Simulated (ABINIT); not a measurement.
The system is HgS.

```
CELL_PARAMETERS angstrom
0.00000 2.79076 2.79076
2.79076 0.00000 2.79076
2.79076 2.79076 0.00000
ATOMIC_POSITIONS crystal
Hg 0.00000 0.00000 0.00000
S 0.50000 0.50000 0.50000
```

Measurements of this composition are mostly on another form, of space group No. 152.

Base run:

```yaml
Program: ABINIT 10.8.3 (patched build)
Functional: PW91
Potentials_or_basis: JTH PAW PBE v2.0
Cutoff: 544 eV
k_mesh: 8 × 8 × 8
Occupations: fermi-dirac, width 0.05 eV
Spin: no spin polarisation
```

Its results: band gap on the k mesh none (metal or under the smearing width); pressure -0.6 GPa.

Problem. After a change of settings the same cell gave: band gap on the k mesh none (metal or under the smearing width); pressure -4.3 GPa. Which change was it?
A. functional from PW91 to PBE; k mesh from 8 × 8 × 8 to 6 × 6 × 6
B. functional from PW91 to AM05
C. functional from PW91 to PBE; potentials or basis from JTH PAW PBE v2.0 to PseudoDojo NC SR PBE v0.4.1 standard; cutoff from 544 eV to 898 eV; valence electrons from 18 to 26
D. functional from PW91 to RPBE

Solution. B.

AM05 binds more tightly than PW91, so the same cell stands under less pressure.

Caveats: the PAW data sets were made with another functional, which shifts forces and pressure a little; spin-orbit coupling is left out, which moves the levels of the heavy elements.

Time and hardware: 9 timed runs behind this (inputs of 2 atoms) took 29 s to 12 min of wall time each (median 1.9 min), on one thread of Arm Neoverse N1 or Arm Neoverse V1. Of these: PBE single point (2 runs), 29 to 48 s each; RPBE band structure, 84 s; PW91 band structure, 1.9 min; AM05 band structure, 2.4 min; PBE band structure, 5.2 min. Each time covers all that its run computed. The hosts were shared with other jobs, which can slow a run.
